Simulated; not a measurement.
# LiH (Fm-3m): a series of runs, part 2 of 2

## (4) Relaxation of cell and atoms, PBEsol, target pressure 10 GPa, at which the enthalpy is minimised

input.yaml

```yaml
crystal:
  lattice:
    - [0.0, 2.03675, 2.03675]
    - [2.03675, 0.0, 2.03675]
    - [2.03675, 2.03675, 0.0]
  atoms:
    - { symbol: Li, position: [0.0, 0.0, 0.0] }
    - { symbol: H, position: [0.5, 0.5, 0.5] }
kpoints:
  mp_grid: { grid: [11, 11, 11] }
scf:
  occupations: { method: fermi_dirac, width: 0.05 }
hamiltonian:
  xc: pbesol
  pseudopotentials: { kind: all_electron, lapw: { basis_error: 0.001 } }
output:
  forces: true
  stress: true
relax:
  f_tol: 0.005
  max_steps: 60
  cell: { p_target: 10 }
```

Potentials or basis: all-electron LAPW, scalar-relativistic.

Launch:

```
dft run input.yaml --threads 1 --pin off --max-ram 3072MiB --backend cpu --events-out ev --progress --plain --runs-dir out
```

Log:

```text
Warning: RAYON_NUM_THREADS=1 ignored (pool sized by the plan → 1); use --threads N
The last accepted step is kept in <dir> (removed where the run ends without a failure and the disk answers)
LAPW: plane waves up to 6.951 Å⁻¹, error target 1.0e-3 eV per atom; small_component_spin mean_spin; H in spheres of 0.906 Å, 1 of its electrons in bands, Dirac shells []; Li in spheres of 1.070 Å, 3 of its electrons in bands, Dirac shells [] (how accurate: hamiltonian.pseudopotentials.lapw.basis_error, Limitations)
Engine: dft, aarch64-unknown-linux-gnu
Pseudopotentials: kind: all_electron
Pseudopotential: Li, LAPW, valence charge 3, lapw/all_electron/scalar/gaussian/Li, Koelling and Harmon's equation, gaussian nucleus
Pseudopotential: H, LAPW, valence charge 1, lapw/all_electron/scalar/gaussian/H, Koelling and Harmon's equation, gaussian nucleus
Functional definition: PBEsol
  exchange = pbesol_x
  correlation = pbesol_c
Crystal: 2 atoms, lattice volume = 16.898 Å³
Basis set: ecut = 184.10355802795164 eV, 113 PW (Γ), exchange–correlation at level 2
Bands: 6, of which v1, the nominal top of the filled ones, is band 2 counted from 1 (1 counted from 0)
Symmetry: 48 space group operations
Space group: Fm-3m (ITA 225), of the structure as read, at distance tolerance 2.6e-5 Å
k-points: 56 of 1331
Non-local potential: Li, projectors of the file, none
Non-local potential: H, projectors of the file, none
Initial density: superposition of atomic densities (chi_scale 0.1, normalization cell, long waves kept (reshape's long-wave potential 0.00 eV rms))
Initial wavefunctions: plane waves of lowest kinetic energy (no species holds an atomic orbital)
Functional: x = pbesol(κ = 0.804, μ = 0.12345679012345678), c = pbesol(β = 0.046)
iter 1 solved again at ethr=8.79e-3 eV; its pass at ethr=1.00e-1 eV (dr2=3.52e-1 eV) is discarded
SCF iter   1: F=—  HF=-219.722992 eV  |F-HF|=—  |Δ(HF+E_count)|=         —  Δρ=4.44e-2  dr2=3.51e-1  ethr=8.79e-3  ⟨swp⟩=2.0  Hψ=2631  notcnv=0
preconditioner: auto → none  [insulator: Δε(μ)=3.811 eV  Ē_g=14.151 eV  σ=0.050 eV  W_gap=1.00  n_scr=0 (ndim 8)  ℏωp=12.8 eV  f_vac=0.000  D(μ)=0.00/eV (n_scr^D=0)  ε∞_Penn≈1.8]
SCF iter   2: F=—  HF=-219.516751 eV  |F-HF|=—  |Δ(HF+E_count)|=   2.06e-1  Δρ=1.47e-2  dr2=3.90e-2  ethr=8.79e-3  ⟨swp⟩=2.0  Hψ=1008  notcnv=0
iter 3 solved again at ethr=2.36e-6 eV; its pass at ethr=9.75e-4 eV (dr2=9.43e-5 eV) is discarded
SCF iter   3: F=—  HF=-219.497726 eV  |F-HF|=—  |Δ(HF+E_count)|=   1.90e-2  Δρ=8.24e-4  dr2=9.42e-5  ethr=2.36e-6  ⟨swp⟩=2.0  Hψ=1685  notcnv=0
SCF iter   4: F=—  HF=-219.497937 eV  |F-HF|=—  |Δ(HF+E_count)|=         —  Δρ=8.79e-5  dr2=1.40e-6  ethr=2.35e-6  ⟨swp⟩=2.0  Hψ=784  notcnv=0
the basis was enlarged: its passes take 43.2 KiB over the memory plan, 1 of 1 planned eigensolver slots
SCF iter   5: F=-219.497937 eV  HF=-219.497937 eV  |F-HF|=1.50e-8  |Δ(HF+E_count)|=   4.22e-7  Δρ=2.54e-6  dr2=1.03e-9  ethr=3.50e-8  ⟨swp⟩=2.0  Hψ=785  notcnv=0
SCF 1 converged in 5 iterations: F = -219.497937 eV  dr2 = 1.03e-9
relax step   1: F+E_penalty+E_count = -219.49793690 eV  Δ(F+E_penalty+E_count) = +0.000e0 eV  max|allowed force component| = 8.053e-31 eV/Å  Δτ_max = 0.0000 Å  P = -2.326 GPa  Ω = 16.898 Å³  (5 SCF iters, accepted)
Crystal: 2 atoms, lattice volume = 14.545 Å³
Basis set: ecut = 203.45709642352637 eV, 113 PW (Γ), exchange–correlation at level 2
Initial density: handed on by an earlier stage of this run
Initial wavefunctions: those handed on with the density
iter 1 solved again at ethr=2.91e-6 eV; its pass at ethr=1.00e-1 eV (dr2=1.16e-4 eV) is discarded
SCF iter   1: F=—  HF=-219.494944 eV  |F-HF|=—  |Δ(HF+E_count)|=         —  Δρ=9.05e-4  dr2=1.16e-4  ethr=2.91e-6  ⟨swp⟩=4.3  Hψ=2328  notcnv=0
preconditioner: auto → none  [insulator: Δε(μ)=2.888 eV  Ē_g=14.941 eV  σ=0.050 eV  W_gap=1.00  n_scr=0 (ndim 8)  ℏωp=13.8 eV  f_vac=0.000  D(μ)=0.00/eV (n_scr^D=0)  ε∞_Penn≈1.8]
SCF iter   2: F=—  HF=-219.494870 eV  |F-HF|=—  |Δ(HF+E_count)|=   7.36e-5  Δρ=3.71e-4  dr2=1.80e-5  ethr=2.89e-6  ⟨swp⟩=2.0  Hψ=784  notcnv=0
iter 3 solved again at ethr=6.59e-9 eV; its pass at ethr=4.51e-7 eV (dr2=2.64e-7 eV) is discarded
SCF iter   3: F=—  HF=-219.494861 eV  |F-HF|=—  |Δ(HF+E_count)|=   8.87e-6  Δρ=5.01e-5  dr2=2.64e-7  ethr=6.59e-9  ⟨swp⟩=2.0  Hψ=1456  notcnv=0
SCF iter   4: F=-219.494862 eV  HF=-219.494862 eV  |F-HF|=3.59e-10  |Δ(HF+E_count)|=   1.08e-7  Δρ=1.10e-6  dr2=1.31e-10  ethr=6.59e-9  ⟨swp⟩=2.0  Hψ=784  notcnv=0
SCF 2 converged in 4 iterations: F = -219.494862 eV  dr2 = 1.31e-10
relax step   2: F+E_penalty+E_count = -219.49486160 eV  Δ(F+E_penalty+E_count) = +3.075e-3 eV  max|allowed force component| = 9.696e-31 eV/Å  Δτ_max = 0.0000 Å  P = +3.356 GPa  Ω = 14.545 Å³  (4 SCF iters, accepted)
Crystal: 2 atoms, lattice volume = 12.519 Å³
Basis set: ecut = 224.86537199362 eV, 113 PW (Γ), exchange–correlation at level 2
iter 1 solved again at ethr=6.65e-6 eV; its pass at ethr=1.00e-1 eV (dr2=2.66e-4 eV) is discarded
SCF iter   1: F=—  HF=-219.400677 eV  |F-HF|=—  |Δ(HF+E_count)|=         —  Δρ=1.53e-3  dr2=2.65e-4  ethr=6.65e-6  ⟨swp⟩=4.1  Hψ=2275  notcnv=0
preconditioner: auto → none  [insulator: Δε(μ)=2.751 eV  Ē_g=16.377 eV  σ=0.050 eV  W_gap=1.00  n_scr=0 (ndim 8)  ℏωp=14.8 eV  f_vac=0.000  D(μ)=0.00/eV (n_scr^D=0)  ε∞_Penn≈1.8]
SCF iter   2: F=—  HF=-219.400537 eV  |F-HF|=—  |Δ(HF+E_count)|=   1.40e-4  Δρ=6.18e-4  dr2=4.14e-5  ethr=6.62e-6  ⟨swp⟩=2.0  Hψ=784  notcnv=0
iter 3 solved again at ethr=1.14e-8 eV; its pass at ethr=1.04e-6 eV (dr2=4.57e-7 eV) is discarded
SCF iter   3: F=—  HF=-219.400521 eV  |F-HF|=—  |Δ(HF+E_count)|=   1.61e-5  Δρ=7.39e-5  dr2=4.57e-7  ethr=1.14e-8  ⟨swp⟩=2.0  Hψ=1456  notcnv=0
[... 11 lines left out ...]
SCF 4 converged in 3 iterations: F = -219.434394 eV  dr2 = 3.49e-8
relax step   4: F+E_penalty+E_count = -219.43439396 eV  Δ(F+E_penalty+E_count) = -3.387e-2 eV  max|allowed force component| = 1.068e-31 eV/Å  Δτ_max = 0.0000 Å  P = +9.732 GPa  Ω = 13.009 Å³  (3 SCF iters, accepted)
Crystal: 2 atoms, lattice volume = 12.959 Å³
Basis set: ecut = 219.73817531290572 eV, 113 PW (Γ), exchange–correlation at level 2
iter 1 solved again at ethr=4.03e-9 eV; its pass at ethr=1.00e-1 eV (dr2=1.61e-7 eV) is discarded
SCF iter   1: F=—  HF=-219.431330 eV  |F-HF|=—  |Δ(HF+E_count)|=         —  Δρ=3.61e-5  dr2=1.53e-7  ethr=4.03e-9  ⟨swp⟩=5.0  Hψ=2263  notcnv=0
preconditioner: auto → none  [insulator: Δε(μ)=2.767 eV  Ē_g=16.024 eV  σ=0.050 eV  W_gap=1.00  n_scr=0 (ndim 8)  ℏωp=14.6 eV  f_vac=0.000  D(μ)=0.00/eV (n_scr^D=0)  ε∞_Penn≈1.8]
SCF iter   2: F=-219.431328 eV  HF=-219.431328 eV  |F-HF|=2.01e-8  |Δ(HF+E_count)|=   1.56e-6  Δρ=1.19e-5  dr2=1.68e-8  ethr=3.82e-9  ⟨swp⟩=2.0  Hψ=784  notcnv=0
SCF 5 converged in 2 iterations: F = -219.431328 eV  dr2 = 1.68e-8
relax step   5: F+E_penalty+E_count = -219.43132846 eV  Δ(F+E_penalty+E_count) = +3.065e-3 eV  max|allowed force component| = 8.546e-31 eV/Å  Δτ_max = 0.0000 Å  P = +9.990 GPa  Ω = 12.959 Å³  (2 SCF iters, accepted)
iter 1 solved again at ethr=4.22e-10 eV; its pass at ethr=1.00e-1 eV (dr2=1.69e-8 eV) is discarded
SCF iter   1: F=—  HF=-219.431330 eV  |F-HF|=—  |Δ(HF+E_count)|=         —  Δρ=1.19e-5  dr2=1.69e-8  ethr=4.22e-10  ⟨swp⟩=2.9  Hψ=1768  notcnv=0
preconditioner: auto → none  [insulator: Δε(μ)=2.767 eV  Ē_g=16.023 eV  σ=0.050 eV  W_gap=1.00  n_scr=0 (ndim 8)  ℏωp=14.6 eV  f_vac=0.000  D(μ)=0.00/eV (n_scr^D=0)  ε∞_Penn≈1.8]
SCF iter   2: F=-219.431328 eV  HF=-219.431328 eV  |F-HF|=2.10e-9  |Δ(HF+E_count)|=   1.45e-6  Δρ=3.99e-6  dr2=1.93e-9  ethr=4.22e-10  ⟨swp⟩=2.1  Hψ=787  notcnv=0
SCF 6 converged in 2 iterations: F = -219.431328 eV  dr2 = 1.93e-9
relax step   6: F+E_penalty+E_count = -219.43132825 eV  Δ(F+E_penalty+E_count) = +2.114e-7 eV  max|allowed force component| = 7.396e-31 eV/Å  Δτ_max = 0.0000 Å  P = +9.991 GPa  Ω = 12.959 Å³  stress off target by 8.96e-3 GPa  SCF on the basis re-selected at this cell (its energy is not comparable with the rows above)  (2 SCF iters)
basis re-selected at this cell: Δ(F+E_penalty+E_count) = +2.114e-7 eV, ΔP = +0.001 GPa vs the last step (what re-selecting the basis moved, after the strain that the cell walked since its last selection, with what the two solves' SCF thresholds leave and, on support functions, any second-order correction that the steps lacked; it is no measure of the basis error at this ecutwfc). This SCF's stress stands 8.96e-3 GPa from its target on what of the cell is left free (relax.cell.stress_tol is 5.00e-2 GPa) and its largest allowed force component is 7.40e-31 eV/Å (relax.f_tol is 5.00e-3 eV/Å): within both
SCF converged after 2 iterations
Free energy (F): -219.431328 eV
Harris-Foulkes:  -219.431328 eV  (|F-HF|=2.10e-9)
Internal energy: -219.431328 eV  (E = F + TS)
E sigma→0 (E₀):  -219.431328 eV
Fermi energy:    3.233279 eV
--- Per-component energies (eV) ---
  E_band       = -85.311898
  E_kinetic    = 219.167600
  E_xc         = -60.038108
  E_electrostatic = -378.560820  (all electrons and nuclei)
  E_smearing   = -0.000000  (= −TS)
  E_closure    = 0.000000  (closes the sum)
  E_atoms      = -213.275044  (free atoms, spherical and without spin; not in F)
  Σ components = -219.431328   (vs F -219.431328, Δ=0.00e0)
  Basis errors (estimates in eV, not in F): energy 3.4e-4 per atom: plane waves 3.3e-4 (1.8e-4 summed), levels above the bands 3.2e-122, relativity 8.0e-10, radial functions 8.9e-6, core shells 0.0e0; eigenvalues (radial functions only) 4.2e-4; not estimated: angular momenta, meshes, grids; target (lapw.basis_error) 1.0e-3; muffin-tin radii H 0.829 Å, Li 0.979 Å
--- Forces (eV/Å), atoms counted from 1 ---
  atom   1  Li    -0.00000000     0.00000000    -0.00000000
  atom   2  H      0.00000000    -0.00000000     0.00000000
  max |Σ_I F_I| component: 8.87e-31 eV/Å
--- Stress (GPa, compression-positive) ---
        9.991042       0.000000       0.000000
        0.000000       9.991042       0.000000
        0.000000       0.000000       9.991042
  P = ⅓ Tr σ = 9.9910 GPa (99.910 kbar)
--- Relaxed structure (5 steps of the walk, 5 accepted, 1 SCFs on fresh bases) ---
  F+E_penalty+E_count = -219.43132825 eV   max|allowed force component| = 7.396e-31 eV/Å   (the final SCF, on the basis selected at the relaxed cell)
  cell:  # Å, volume = 12.9592 Å³
    - [-5.706816676843061e-33, 1.8643011135871914, 1.8643011135871914]
    - [1.8643011135871914, 9.553822561679233e-33, 1.8643011135871914]
    - [1.8643011135871914, 1.8643011135871914, 8.84047047707385e-33]
  atoms:
    - { symbol: Li, position: [-2.0172581554074013e-33, 1.0086290777036834e-33, 2.6476513289722196e-33] }
    - { symbol: H, position: [0.49999999999999994, 0.49999999999999994, 0.49999999999999994] }
```

Wall time 5.4 s (1 thread of Arm Neoverse V1, shared host); peak memory 0.21 GiB.

What came out:

```
Free energy                                            : -219.4313 eV
Relaxed volume                                         : 6.48 Å³/atom
Relaxed cell                                           : a = 2.637 Å, b = 2.637 Å, c = 2.637 Å, α = 60.00°, β = 60.00°, γ = 60.00°
Space group after relaxing (to 0.05 Å)                 : Fm-3m (No. 225)
Energy change on relaxing (the enthalpy is what falls) : +33.3 meV/atom
Ionic steps                                            : 6
Pressure after relaxing                                : 10.0 GPa
Band gap on the k mesh                                 : 2.77 eV
```

Step by step:
| step | energy change (eV) | largest force (eV/Å) | volume (Å³) |
| --- | --- | --- | --- |
| 1 | 0.0000 | 0.0000 | 16.90 |
| 2 | 0.0031 | 0.0000 | 14.55 |
| 3 | 0.0974 | 0.0000 | 12.52 |
| 4 | 0.0635 | 0.0000 | 13.01 |
| 5 | 0.0666 | 0.0000 | 12.96 |
| 6 | 0.0666 | 0.0000 | 12.96 |

Final structure:
```xyz
2
Lattice="0.0000 1.8643 1.8643 1.8643 0.0000 1.8643 1.8643 1.8643 0.0000" Properties=species:S:1:pos:R:3 pbc="T T T"
Li    0.0000    0.0000    0.0000
H     1.8643    1.8643    1.8643
```

Caveat: the volume moved by over 15 %; an odd mesh through Γ misses points on the zone boundary, where band edges often lie.

## (5) Relaxation of cell and atoms, PBEsol, target pressure 20 GPa, at which the enthalpy is minimised

input.yaml: that of step 4 with these lines changed.

```diff
@@ -21,2 +21,2 @@
   max_steps: 60
-  cell: { p_target: 10 }
+  cell: { p_target: 20 }
```

Launch:

```
dft run input.yaml --threads 1 --pin off --max-ram 3072MiB --backend cpu --events-out ev --progress --plain --runs-dir out
```

Wall time 6.2 s (1 thread of Arm Neoverse V1, shared host); peak memory 0.21 GiB.

Results (log left out):

```yaml
Free_energy: -219.2942 eV
Relaxed_volume: 5.73 Å³/atom
Relaxed_cell: a = 2.530 Å, b = 2.530 Å, c = 2.530 Å, α = 60.00°, β = 60.00°, γ = 60.00°
Space_group_after_relaxing_to_0.05_Å: Fm-3m (No. 225)
Energy_change_on_relaxing_the_enthalpy_is_what_falls: +101.9 meV/atom
Ionic_steps: 6
Pressure_after_relaxing: 20.0 GPa
Band_gap_on_the_k_mesh: 2.62 eV
```

Step by step:
| step | energy change (eV) | largest force (eV/Å) | volume (Å³) |
| --- | --- | --- | --- |
| 1 | 0.0000 | 0.0000 | 16.90 |
| 2 | 0.0031 | 0.0000 | 14.55 |
| 3 | 0.1051 | 0.0000 | 12.42 |
| 4 | 0.2307 | 0.0000 | 11.25 |
| 5 | 0.2037 | 0.0000 | 11.46 |
| 6 | 0.2037 | 0.0000 | 11.46 |

Final structure:
```
CELL_PARAMETERS angstrom
0.00000 1.78926 1.78926
1.78926 0.00000 1.78926
1.78926 1.78926 0.00000
ATOMIC_POSITIONS crystal
Li 0.00000 0.00000 0.00000
H 0.50000 0.50000 0.50000
```

Caveat: the volume moved by over 15 %; an odd mesh through Γ misses points on the zone boundary, where band edges often lie.

## (6) Relaxation of cell and atoms, PBEsol, target pressure 30 GPa, at which the enthalpy is minimised

input.yaml: that of step 5 with these lines changed.

```diff
@@ -21,2 +21,2 @@
   max_steps: 60
-  cell: { p_target: 20 }
+  cell: { p_target: 30 }
```

Potentials or basis: all-electron LAPW, scalar-relativistic.

Launch:

```
dft run input.yaml --threads 1 --pin off --max-ram 3072MiB --backend cpu --events-out ev --progress --plain --runs-dir out
```

Log:

```text
Warning: RAYON_NUM_THREADS=1 ignored (pool sized by the plan → 1); use --threads N
[... 1 set-up line as earlier in the session ...]
LAPW: plane waves up to 6.951 Å⁻¹, error target 1.0e-3 eV per atom; small_component_spin mean_spin; H in spheres of 0.906 Å, 1 of its electrons in bands, Dirac shells []; Li in spheres of 1.070 Å, 3 of its electrons in bands, Dirac shells [] (how accurate: hamiltonian.pseudopotentials.lapw.basis_error, Limitations)
[... 7 set-up lines as earlier in the session ...]
Crystal: 2 atoms, lattice volume = 16.898 Å³
Basis set: ecut = 184.10355802795164 eV, 113 PW (Γ), exchange–correlation at level 2
Bands: 6, of which v1, the nominal top of the filled ones, is band 2 counted from 1 (1 counted from 0)
[... 2 set-up lines as earlier in the session ...]
k-points: 56 of 1331
[... 2 set-up lines as earlier in the session ...]
[... 72 lines left out ...]
basis re-selected at this cell: Δ(F+E_penalty+E_count) = +1.207e-7 eV, ΔP = -0.000 GPa vs the last step (what re-selecting the basis moved, after the strain that the cell walked since its last selection, with what the two solves' SCF thresholds leave and, on support functions, any second-order correction that the steps lacked; it is no measure of the basis error at this ecutwfc). This SCF's stress stands 3.84e-4 GPa from its target on what of the cell is left free (relax.cell.stress_tol is 5.00e-2 GPa) and its largest allowed force component is 5.92e-31 eV/Å (relax.f_tol is 5.00e-3 eV/Å): within both
SCF converged after 2 iterations
Free energy (F): -219.140477 eV
Harris-Foulkes:  -219.140477 eV  (|F-HF|=3.58e-10)
Internal energy: -219.140477 eV  (E = F + TS)
E sigma→0 (E₀):  -219.140477 eV
Fermi energy:    4.613417 eV
--- Per-component energies (eV) ---
  E_band       = -80.463137
  E_kinetic    = 222.243997
  E_xc         = -61.057271
  E_electrostatic = -380.327203  (all electrons and nuclei)
  E_smearing   = -0.000000  (= −TS)
  E_closure    = 0.000000  (closes the sum)
  E_atoms      = -213.275044  (free atoms, spherical and without spin; not in F)
  Σ components = -219.140477   (vs F -219.140477, Δ=0.00e0)
  Basis errors (estimates in eV, not in F): energy 3.8e-4 per atom: plane waves 3.7e-4 (2.0e-4 summed), levels above the bands 9.0e-137, relativity 1.4e-9, radial functions 6.8e-6, core shells 0.0e0; eigenvalues (radial functions only) 4.6e-4; not estimated: angular momenta, meshes, grids; target (lapw.basis_error) 1.0e-3; muffin-tin radii H 0.772 Å, Li 0.912 Å
--- Forces (eV/Å), atoms counted from 1 ---
  atom   1  Li     0.00000000    -0.00000000     0.00000000
  atom   2  H     -0.00000000    -0.00000000     0.00000000
  max |Σ_I F_I| component: 9.20e-31 eV/Å
--- Stress (GPa, compression-positive) ---
       29.999616       0.000000       0.000000
        0.000000      29.999616       0.000000
        0.000000       0.000000      29.999616
  P = ⅓ Tr σ = 29.9996 GPa (299.996 kbar)
--- Relaxed structure (6 steps of the walk, 6 accepted, 1 SCFs on fresh bases) ---
  F+E_penalty+E_count = -219.14047694 eV   max|allowed force component| = 5.916e-31 eV/Å   (the final SCF, on the basis selected at the relaxed cell)
  cell:  # Å, volume = 10.4610 Å³
    - [-2.3144137459348147e-33, 1.7358577128377966, 1.7358577128377966]
    - [1.7358577128377966, 2.7013435596828237e-33, 1.7358577128377966]
    - [1.7358577128377966, 1.7358577128377966, 3.391607009396127e-33]
  atoms:
    - { symbol: Li, position: [-1.8911795206944054e-34, 4.097555628171294e-34, 3.467162454606467e-34] }
    - { symbol: H, position: [0.5000000000000001, 0.5000000000000001, 0.5000000000000001] }
```

Wall time 6.4 s (1 thread of Arm Neoverse V1, shared host); peak memory 0.21 GiB.

Results:

```yaml
Free_energy: -219.1405 eV
Relaxed_volume: 5.23 Å³/atom
Relaxed_cell: a = 2.455 Å, b = 2.455 Å, c = 2.455 Å, α = 60.00°, β = 60.00°, γ = 60.00°
Space_group_after_relaxing_to_0.05_Å: Fm-3m (No. 225)
Energy_change_on_relaxing_the_enthalpy_is_what_falls: +178.7 meV/atom
Ionic_steps: 7
Pressure_after_relaxing: 30.0 GPa
Band_gap_on_the_k_mesh: 2.50 eV
```

Step by step:
| step | energy change (eV) | largest force (eV/Å) | volume (Å³) |
| --- | --- | --- | --- |
| 1 | 0.0000 | 0.0000 | 16.90 |
| 2 | 0.0031 | 0.0000 | 14.55 |
| 3 | 0.1051 | 0.0000 | 12.42 |
| 4 | 0.3473 | 0.0000 | 10.52 |
| 5 | 0.3590 | 0.0000 | 10.45 |
| 6 | 0.3575 | 0.0000 | 10.46 |
| 7 | 0.3575 | 0.0000 | 10.46 |

Final structure:
```
CELL_PARAMETERS angstrom
0.00000 1.73586 1.73586
1.73586 0.00000 1.73586
1.73586 1.73586 0.00000
ATOMIC_POSITIONS crystal
Li 0.00000 0.00000 0.00000
H 0.50000 0.50000 0.50000
```

Caveat: the volume moved by over 15 %; an odd mesh through Γ misses points on the zone boundary, where band edges often lie. As with any semilocal functional, this PBEsol gap is likely too small.

## (7) Summary

| cell | gap on the mesh (eV) | pressure (GPa) |
| --- | --- | --- |
| relaxed | 2.93 | 0.0 |
| relaxed to 5 GPa | 2.85 | 5.0 |
| relaxed to 10 GPa | 2.77 | 10.0 |
| relaxed to 20 GPa | 2.62 | 20.0 |
| relaxed to 30 GPa | 2.50 | 30.0 |

Alike in all rows: task relaxation of cell and atoms; level PBEsol; potentials or basis all-electron LAPW, scalar-relativistic; no spin polarisation; k mesh 11 × 11 × 11; smearing fermi-dirac 0.05 eV; basis error allowed 0.001 eV/atom.

Caveats: an odd mesh through Γ misses points on the zone boundary, where band edges often lie; the volume moved by over 15 % (some runs).

Compare energies only between runs with the same functional and basis.
